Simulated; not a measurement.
The system is GaP.

```xyz
4
Lattice="3.8417 0.0000 0.0000 -1.9209 3.3270 0.0000 0.0000 0.0000 6.3329" Properties=species:S:1:pos:R:3 pbc="T T T"
Ga    0.0000    2.2180    0.0003
Ga    1.9209    1.1090    3.1668
P     0.0000    2.2180    2.3682
P     1.9209    1.1090    5.5346
```

Measurements of this composition are mostly on another form, of space group No. 216.

```yaml
Program: an electronic-structure code
Task: relaxation of cell and atoms
Functional: RPBE
Dispersion: D4
Potentials_or_basis: built-in PAW
Cutoff: "420 eV (not typed: the program's choice for these potentials)"
k_mesh: 8 × 8 × 4
Occupations: fermi-dirac, width 0.05 eV
Spin: no spin polarisation
```

At the start: volume 20.24 Å³/atom.

Q: Where does the relaxation end?

A: It ends after 4 steps and the volume is 19.67 Å³/atom (-2.8 %); space group P6_3mc (No. 186, to 0.05 Å).

Step by step:
```csv
step,energy change (eV),largest force (eV/Å),volume (Å³)
1,0.0000,0.0116,80.94
2,-0.0153,0.0058,79.37
3,-0.0169,0.0004,78.69
4,-0.0163,0.0004,78.69
```

Final structure:
```
Ga P
1.0
     3.80454    0.00000    0.00000
    -1.90227    3.29483    0.00000
     0.00000    0.00000    6.27732
Ga P
2 2
Direct
  0.33333 0.66667 0.00030
  0.66667 0.33333 0.50030
  0.33333 0.66667 0.37370
  0.66667 0.33333 0.87370
```

Caveat: the plane-wave basis is chosen anew once the cell has moved, so the energies of steps on either side of that aren't comparable; the PAW data sets come from PBE, with cores solved anew for the run's functional, which leaves a small shift of forces and pressure.

Cost: the RPBE+D4 cell relaxation behind this (4 atoms in its input) needed 9 s of wall time on 2 threads of Arm Neoverse V2, with a peak memory of 0.34 GiB. Launch command: `dft run input.yaml --threads 2 --pin off --max-ram 5120MiB --backend cpu --events-out ev --progress --plain --runs-dir out`. The host was shared, so the time is rough. The program was a development build.
